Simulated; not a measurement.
A plane-wave DFT run (scalar-relativistic PAW potentials unless the input names others): input and command.

```yaml
crystal:
  lattice:
    - [1.7274620851, -2.418307739, 0.0074229871]
    - [1.6905921176, 2.3918512399, 0.0165236032]
    - [0.0335624212, 0.0091525059, 4.8482627128]
  atoms:
    - { symbol: Ta, position: [0.0061843667, 0.555826029, 0.2794245738] }
    - { symbol: Ta, position: [0.5634134056, -0.0120900051, 0.7153748455] }
    - { symbol: H, position: [-0.0695977722, -0.0437360239, 0.0052005807] }
basis:
  ecutwfc: 420
kpoints:
  mp_grid: { grid: [12, 12, 8] }
hamiltonian:
  xc: pbe
scf:
  occupations: { method: gaussian, width: 0.15 }
  convergence: { dr2_threshold: 1.0e-20 }
  max_iter: 80
output:
  forces: true
  eigenvalues: true
  stress: true
```

```bash
dft run input.yaml --threads 1 --pin off --max-ram 2560MiB --backend cpu --events-out ev --progress --plain --runs-dir out
```

Abridged log:
```
Pseudopotentials: kind: paw
Pseudopotential: Ta, paw, valence charge 13, recommended cutoff 420 eV (normal)
Pseudopotential: H, paw, valence charge 1, recommended cutoff 420 eV (normal)
Functional definition: PBE
Crystal: 3 atoms, lattice volume = 39.852 Å³
Basis set: ecut = 420 eV, 767 PW (Γ), exchange–correlation on 40×40×72 points (8 copies of the dense FFT grid, shifted against one another)
Bands: 18, of which v1, the nominal top of the filled ones, is band 14 counted from 1 (13 counted from 0)
Symmetry: 1 space group operations
Space group: P1 (ITA 1), of the structure as read, at distance tolerance 3.4e-5 Å
k-points: 580 of 1152 (time reversal used)
Initial density: superposition of atomic densities (neutral atoms: chi_scale 0, normalization atom), corrected by the library's trained network
Initial wavefunctions: pseudopotential atomic-orbital guess
Functional: x = pbe(κ = 0.804, μ = 0.21951497), c = pbe(β = 0.06672455)
SCF iter   1: F=—  HF=-19880.255412 eV  |F-HF|=—  |Δ(HF+E_count)|=         —  Δρ=5.13e-3  dr2=7.84e-3  ethr=1.77e-3  ⟨swp⟩=5.2  Hψ=45512  notcnv=0
SCF iter   2: F=—  HF=-19880.254361 eV  |F-HF|=—  |Δ(HF+E_count)|=   1.05e-3  Δρ=2.94e-3  dr2=2.88e-3  ethr=2.90e-5  ⟨swp⟩=1.4  Hψ=16040  notcnv=0
SCF iter   3: F=—  HF=-19880.253860 eV  |F-HF|=—  |Δ(HF+E_count)|=   5.01e-4  Δρ=4.69e-4  dr2=2.21e-4  ethr=1.07e-5  ⟨swp⟩=2.1  Hψ=13938  notcnv=0
SCF iter   4: F=—  HF=-19880.253810 eV  |F-HF|=—  |Δ(HF+E_count)|=   4.99e-5  Δρ=1.84e-4  dr2=2.86e-5  ethr=8.17e-7  ⟨swp⟩=2.3  Hψ=16019  notcnv=0
SCF iter   5: F=—  HF=-19880.253807 eV  |F-HF|=—  |Δ(HF+E_count)|=   3.10e-6  Δρ=5.06e-5  dr2=4.14e-7  ethr=1.06e-7  ⟨swp⟩=2.1  Hψ=13864  notcnv=0
SCF iter   6: F=—  HF=-19880.253806 eV  |F-HF|=—  |Δ(HF+E_count)|=   9.48e-7  Δρ=1.34e-5  dr2=3.30e-8  ethr=1.53e-9  ⟨swp⟩=2.9  Hψ=17346  notcnv=0
SCF iter   7: F=—  HF=-19880.253806 eV  |F-HF|=—  |Δ(HF+E_count)|=   2.16e-8  Δρ=2.13e-6  dr2=1.25e-9  ethr=1.22e-10  ⟨swp⟩=2.1  Hψ=14192  notcnv=0
SCF iter   8: F=—  HF=-19880.253806 eV  |F-HF|=—  |Δ(HF+E_count)|=  4.95e-10  Δρ=4.48e-7  dr2=9.98e-11  ethr=4.61e-12  ⟨swp⟩=2.1  Hψ=13975  notcnv=0
   ...
SCF iter  10: F=—  HF=-19880.253806 eV  |F-HF|=—  |Δ(HF+E_count)|=  1.46e-11  Δρ=1.51e-8  dr2=4.10e-14  ethr=3.66e-15 (applied; sched 1.00e-12)  ⟨swp⟩=2.3  Hψ=16150  notcnv=0  defer=71
SCF iter  11: F=—  HF=-19880.253806 eV  |F-HF|=—  |Δ(HF+E_count)|=  3.64e-12  Δρ=2.67e-9  dr2=1.23e-15  ethr=1.52e-16 (applied; sched 1.00e-12)  ⟨swp⟩=2.5  Hψ=17034  notcnv=0  defer=71
SCF iter  12: F=—  HF=-19880.253806 eV  |F-HF|=—  |Δ(HF+E_count)|=    0.00e0  Δρ=4.79e-10  dr2=5.73e-17  ethr=4.57e-18 (applied; sched 1.00e-12)  ⟨swp⟩=2.1  Hψ=16751  notcnv=0  defer=71
SCF iter  13: F=—  HF=-19880.253806 eV  |F-HF|=—  |Δ(HF+E_count)|=  1.09e-11  Δρ=1.06e-10  dr2=7.57e-18  ethr=9.19e-19 (applied; sched 1.00e-12)  ⟨swp⟩=2.0  Hψ=15651  notcnv=0  defer=71
SCF iter  14: F=—  HF=-19880.253806 eV  |F-HF|=—  |Δ(HF+E_count)|=  7.28e-12  Δρ=5.17e-11  dr2=3.18e-18  ethr=9.19e-19 (applied; sched 1.00e-12)  ⟨swp⟩=1.0  Hψ=10369  notcnv=0  defer=71
SCF iter  15: F=—  HF=-19880.253806 eV  |F-HF|=—  |Δ(HF+E_count)|=  3.64e-12  Δρ=1.83e-11  dr2=2.92e-19  ethr=9.19e-19 (applied; sched 1.00e-12)  ⟨swp⟩=1.0  Hψ=10369  notcnv=0  defer=71
SCF iter  16: F=—  HF=-19880.253806 eV  |F-HF|=—  |Δ(HF+E_count)|=  7.28e-12  Δρ=5.78e-12  dr2=3.49e-20  ethr=9.19e-19 (applied; sched 1.00e-12)  ⟨swp⟩=1.0  Hψ=10369  notcnv=0  defer=71
SCF iter  17: F=-19880.253806 eV  HF=-19880.253806 eV  |F-HF|=7.28e-12  |Δ(HF+E_count)|=  3.64e-12  Δρ=2.54e-12  dr2=9.61e-21  ethr=1.00e-12  ⟨swp⟩=1.4  Hψ=13625  notcnv=0
SCF 1 converged in 17 iterations: F = -19880.253806 eV  dr2 = 9.61e-21
SCF converged after 17 iterations
Free energy (F): -19880.253806 eV
Harris-Foulkes:  -19880.253806 eV  (|F-HF|=7.28e-12)
Internal energy: -19880.236300 eV  (E = F + TS)
E sigma→0 (E₀):  -19880.245053 eV
Entropy (-TS):   -0.017506 eV (-5.835 meV/atom)
Fermi energy:    17.370919 eV
--- Forces (eV/Å), atoms counted from 1 ---
  atom   1  Ta    -0.49107002    -1.61071977    -1.31937900
  atom   2  Ta    -0.45689916     1.69654763     1.09058371
  atom   3  H      0.94796919    -0.08582785     0.22879529
--- Stress (GPa, compression-positive) ---
        3.297107       0.575405      -0.442399
        0.575405      -1.700497      -7.165390
       -0.442399      -7.165390       8.364841
  P = ⅓ Tr σ = 3.3205 GPa (33.205 kbar)
```

One setting here is needlessly strict: a threshold far tighter than needed (scf.convergence.dr2_threshold: not typed → 1e-20). It leaves the result as it was and can only cost iterations: the run converged in 17 SCF iterations (reference: 6) with an energy at zero smearing within 0.01 meV/atom of the reference's, pressure 3.32 GPa, largest force 2.139 eV/Å, no gap on the mesh. A reference run from the same start on usual settings converged with pressure 3.32 GPa, largest force 2.139 eV/Å, no gap on the mesh.

The run took 46 s on 1 thread of Arm Neoverse V2 (shared host), peak memory 0.64 GiB.